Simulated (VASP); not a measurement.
LaNi2As2:

```xyz
5
Lattice="-2.0553 2.0553 5.0182 2.0553 -2.0553 5.0182 2.0553 2.0553 -5.0182" Properties=species:S:1:pos:R:3 pbc="T T T"
La    0.0000    0.0000    0.0000
As    0.0000    0.0000    3.6316
As    0.0000    0.0000    6.4049
Ni    0.0000    2.0553    2.5091
Ni    2.0553    0.0000    2.5091
```

The cell is a database's computed one.

| Quantity | Value |
| --- | --- |
| Program | VASP 6.6.1 |
| Task | relaxation of cell and atoms |
| Functional | PBEsol |
| Potentials or basis | VASP PAW PBE potentials, release 64 (La, As, Ni) |
| Cutoff | 600 eV |
| k mesh | 7 × 7 × 7 |
| Occupations | fermi-dirac, width 0.05 eV |
| Spin | collinear spin, ferromagnetic start |
| Starting moments | [0.0, 0.0, 0.0, 1.0, 1.0] μB |

At the start: pressure 0.3 GPa; volume 16.96 Å³/atom.

**Question.** How do energy, volume and symmetry change on relaxing?

**Answer.** Over 10 steps the energy falls by 3.2 meV/atom and the volume is 16.76 Å³/atom (-1.2 %); space group I4/mmm (No. 139, to 0.05 Å); moment 0.00 μB per cell.

The path:
```
step  energy change (eV)  largest force (eV/Å)  pressure (GPa)  volume (Å³)
   1              0.0000                0.3340            0.27        84.80
   2             -0.0054                0.1371           -1.63        85.14
   3             -0.0054                0.1181           -1.84        85.18
   4             -0.0084                0.0714           -1.60        84.99
   5             -0.0130                0.0839           -1.17        84.45
   6             -0.0131                0.1118           -1.13        84.36
   7             -0.0150                0.0664           -0.44        84.10
   8             -0.0154                0.0494           -0.31        84.01
   9             -0.0160                0.0159           -0.05        83.83
  10             -0.0160                0.0074           -0.01        83.78
```

Final structure:
```
La As Ni
1.0
    -2.05072    2.05072    4.98050
     2.05072   -2.05072    4.98050
     2.05072    2.05072   -4.98050
La As Ni
1 2 2
Direct
  0.00000 0.00000 0.00000
  0.36549 0.36549 0.00000
  0.63451 0.63451 0.00000
  0.75000 0.25000 0.50000
  0.25000 0.75000 0.50000
```

Caveat: the PAW data sets were made with another functional, which shifts forces and pressure a little.

Run time: the PBEsol cell relaxation behind this (5 atoms in its input) took 32 min (wall time) on one MPI rank of Intel Xeon 6975P-C (Granite Rapids). Launch command: `mpirun -np 1 vasp_std > vasp.out`. The host was shared with other jobs.
